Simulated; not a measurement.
Input and command of a calculation (plane waves; scalar-relativistic PAW potentials unless the input names others):

```yaml
crystal:
  lattice:
    - [4.5529108387, 0.0, 0.0]
    - [0.0, 4.5529108387, 0.0]
    - [0.0, 0.0, 4.5529108387]
  atoms:
    - { symbol: Sc, position: [0.5, 0.0, 0.5] }
    - { symbol: Sc, position: [0.0, 0.5, 0.5] }
    - { symbol: Sc, position: [0.5, 0.5, 0.0] }
    - { symbol: In, position: [0.0, 0.0, 0.0] }
    - { symbol: C, position: [0.5, 0.5, 0.5] }
basis:
  ecutwfc: 420
kpoints:
  mp_grid: { grid: [8, 8, 8] }
hamiltonian:
  xc: pbe
scf:
  occupations: { method: gaussian, width: 0.1 }
  max_iter: 100
output:
  forces: true
  eigenvalues: true
  stress: true
magnetization:
  spin_polarized: 2.5
```

```bash
dft run input.yaml --threads 1 --pin off --max-ram 2560MiB --backend cpu --events-out ev --progress --plain --runs-dir out
```

Problem. What will the program do with this input?

Solution. The program refuses it, because of a value of the wrong type (magnetization.spin_polarized: not typed → 2.5). Without that key it is accepted.

Abridged log:
```
Error: YAML parse error: error: line 26 column 19: invalid boolean (strict mode expects true/false)
  --> <input>:26:19
   |
24 |   stress: true
25 | magnetization:
26 |   spin_polarized: 2.5
   |                   ^ invalid boolean (strict mode expects true/false)
```